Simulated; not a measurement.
Theory: DFT PBE, scalar-relativistic, plane waves, PAW. All cells share a 420 eV cutoff and Γ-centred k meshes spaced at most about 0.3 Å⁻¹ (about 0.25 or finer for metals, 2π included). No spin polarisation.

Temperature and zero-point effects are left out.

Compare these two cells of InGaAs2, each relaxed at this level.

A.

```
CELL_PARAMETERS angstrom
5.63424 0.00000 0.00000
0.00000 5.63424 0.00000
0.00000 0.00000 2.80678
ATOMIC_POSITIONS crystal
In 0.50000 0.50000 0.50000
Ga 0.00000 0.00000 0.50000
As 0.50000 0.00000 0.50000
As 0.00000 0.50000 0.50000
```

B.

```
CELL_PARAMETERS angstrom
2.11026 1.21836 6.91359
-2.11026 1.21836 6.91359
0.00000 -2.43671 6.91359
ATOMIC_POSITIONS crystal
In 0.62450 0.62450 0.62450
Ga 0.12485 0.12485 0.12485
As 0.00513 0.00513 0.00513
As 0.49551 0.49551 0.49551
```

Question: Which form is favoured at zero pressure, and by what margin per atom?

Answer: B is lower, by 0.37 eV/atom. A has space group P4/mmm (No. 123), 22.3 Å³/atom and no gap on its mesh; B has In and Ga ordered on zinc blende sites, space group R3m (No. 160), 26.7 Å³/atom and no gap. The lower one is the more open, so pressure narrows the difference. In A, around In lie 2 In at 2.81 Å and 4 As at 2.82 Å; Ga has 2 Ga at 2.81 Å and 4 As at 2.82 Å; As is surrounded by 2 As at 2.81 Å, 2 Ga at 2.82 Å and 2 In at 2.82 Å. In B, In is surrounded by 4 As at 2.63–2.68 Å; around Ga lie 4 As at 2.48–2.56 Å; As on its first site has 1 Ga at 2.48 Å and 3 In at 2.63 Å; 1 more site not described. Origin: A, invented; B, reached from a Materials Project cell. The lowest form computed isn't among them: it has In and Ga ordered on zinc blende sites, space group P-4m2 (No. 115), 26.6 Å³/atom, is reached from a Materials Project cell and lies 9 meV/atom below the best shown.

The zero gap of R3m may come from the functional, which often closes small gaps. Cells relaxed within their symmetry can be saddle points. Some types were kept out of the candidates beforehand, so the set may lack a known form.
